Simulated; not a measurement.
A 5-atom cell of GeF4 started from a crystallographic database was relaxed with 3 functionals in a plane-wave code, cell and atoms free, the symmetry of the start kept (meshes: PBE-D3(BJ) 6×6×6, r2SCAN+rVV10 6×6×6, PBE-D4 6×6×6). The values are computed, spin-unpolarised, and not measurements.

The PBE-D3(BJ) result:
```
Ge F
1.0
    -2.79342    2.79342    2.79342
     2.79342   -2.79342    2.79342
     2.79342    2.79342   -2.79342
Ge F
1 4
Direct
  0.00000 0.00000 0.00000
  0.35404 0.35404 0.35404
  0.64596 0.00000 0.00000
  0.00000 0.00000 0.64596
  0.00000 0.64596 0.00000
```

It is cubic, I-43m (No. 217); a = 5.587 Å in the conventional setting, 17.44 Å³ an atom. Ge has 4 F at 1.71 Å; F has 1 Ge at 1.71 Å.

Problem. Order the functionals by the relaxed volume, smallest first.
A. PBE-D3(BJ)
B. r2SCAN+rVV10
C. PBE-D4

Solution. B (14.63 Å³/atom), C (16.95 Å³/atom), A (17.44 Å³/atom).

Problem. How does the cell change with r2SCAN+rVV10?

Solution. a = 5.270 Å; the volume differs by -16.1 % from PBE-D3(BJ)'s. Ge is surrounded by 4 F at 1.69 Å; F is surrounded by 1 Ge at 1.69 Å.

Problem. How does the cell change with PBE-D4?

Solution. a = 5.535 Å; the volume differs by -2.8 % from PBE-D3(BJ)'s. Ge is surrounded by 4 F at 1.71 Å; F is surrounded by 1 Ge at 1.71 Å.

Wall times with 5 atoms in the input: PBE band structure, 4.8 s; PBE-D4 relaxation, 12 s; PBE-D3(BJ) relaxation, 17 s; r2SCAN+rVV10 relaxation, 44 s. They ran on 2 threads of AMD EPYC 7R13 (Zen 3). Each time covers all that its run computed. The hosts were shared, so the times are rough. The program was a development build.
